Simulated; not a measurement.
## EuS, relaxed from a CuPt-type start to space group Fm-3m (read at 0.02 Å)

**What was measured.** From “The Influence of Yb Doping and Sintering Conditions on the Magnetocaloric and Mechanical Properties of EuS”, 2022, pmc:9457925, for a ceramic of EuS: lattice constant a 5.9691 Å.

From “Crystal-field mediated electronic transitions of EuS up to 35 GPa”, 2022, pmc:8786971, for a bulk crystal of EuS: bulk modulus 61.5 ± 0.5 GPa.

The results are compared with them further down.

Level of theory: DFT, PBEsol, scalar-relativistic, collinear spin; plane waves to 420 eV with PAW datasets, 10×10×10 k-mesh, Gaussian smearing of 0.05 eV. The datasets are the program's generated set soft_2.

```cif
data_structure
_symmetry_space_group_name_H-M 'P 1'
_symmetry_Int_Tables_number 1
_cell_length_a 4.0500
_cell_length_b 4.0500
_cell_length_c 4.0500
_cell_angle_alpha 60.000
_cell_angle_beta 60.000
_cell_angle_gamma 60.000
_cell_volume 46.97
loop_
_atom_site_label
_atom_site_type_symbol
_atom_site_fract_x
_atom_site_fract_y
_atom_site_fract_z
_atom_site_occupancy
Eu1 Eu 0.50000 0.50000 0.50000 1
S1 S 0.00000 0.00000 0.00000 1
```

This is a trial structure: such lanthanide and actinide compounds mostly take the rock-salt structure.

Magnetic state: ferromagnetic, site spin moments Eu 6.66; S -0.06 μB.

The cell above was scaled in volume, and shape and atoms were relaxed at each volume within its symmetry. Energies are counted from the cell above.

Cell and atoms are those of this level's equilibrium.

```json
{"V (Å³/atom)": "22.55", "ΔE (meV/atom)": "7.8", "P (GPa)": "2.7", "largest moment (μB)": "6.63"}
{"V (Å³/atom)": "23.02", "ΔE (meV/atom)": "1.9", "P (GPa)": "1.3", "largest moment (μB)": "6.65"}
{"V (Å³/atom)": "23.49", "ΔE (meV/atom)": "0.0", "P (GPa)": "0.0", "largest moment (μB)": "6.66"}
{"V (Å³/atom)": "23.96", "ΔE (meV/atom)": "1.8", "P (GPa)": "-1.2", "largest moment (μB)": "6.67"}
{"V (Å³/atom)": "24.43", "ΔE (meV/atom)": "?", "P (GPa)": "?", "largest moment (μB)": "?"}
```

(1) Fill in the withheld row.

(2) What do the points give for the equilibrium volume, the bulk modulus and its pressure derivative (third-order Birch–Murnaghan)?

Answers:

(1) ΔE (meV/atom): 6.9, P (GPa): -2.2, largest moment (μB): 6.69.

(2) V0 = 23.49 Å³/atom, B0 = 62 GPa, B0′ = 3.6.

B0·V0 = 62.2 GPa × 23.49 Å³ = 9.12 eV/atom sets the scale: near the minimum ΔE ≈ ½ B0 V0 x², with x = V/V0 − 1, and a pressure of 0.6 GPa squeezes the volume by about 1 %. At the ends of the curve: x = −4.0 % predicts 7.3 meV/atom and the run gives 7.8; x = +4.0 % predicts 7.3 meV/atom and the run gives 6.9. The lopsidedness is anharmonic: atoms resist being pushed together more than being pulled apart.

**Against experiment.** A measured lattice constant a of EuS is 5.9691 Å (ceramic; “The Influence of Yb Doping and Sintering Conditions on the Magnetocaloric and Mechanical Properties of EuS”, 2022, pmc:9457925); the calculated 5.728 Å misses it by -4.0 %. The calculation is for a static lattice, without zero-point motion or thermal expansion, which are too small to cover a miss of this size. A measured bulk modulus of EuS is 61.5 GPa (quoted in “Crystal-field mediated electronic transitions of EuS up to 35 GPa”, 2022, pmc:8786971); the calculated 62 GPa misses it by +1.1 %.

Without a U the 4f levels of Eu lie too near the Fermi level, so their share of the states there, and what hangs on it, is overstated. For elements this heavy, spin–orbit coupling would shift levels and gaps; it isn't included here. The run wasn't fully tested for a lower electronic state. Site moments are of spin, integrated over atomic spheres. No antiparallel order was tried. The run is a metal.

Time and hardware: 5 of the runs behind this (inputs of 2 atoms) took 15 to 21 s of wall time each (median 17 s), on 4 threads (processor not recorded). Launch command: `dft run input.yaml --threads 4 --pin off --max-ram 4096MiB --backend cpu --events-out ev --progress --plain --runs-dir out`. The program was a development build.
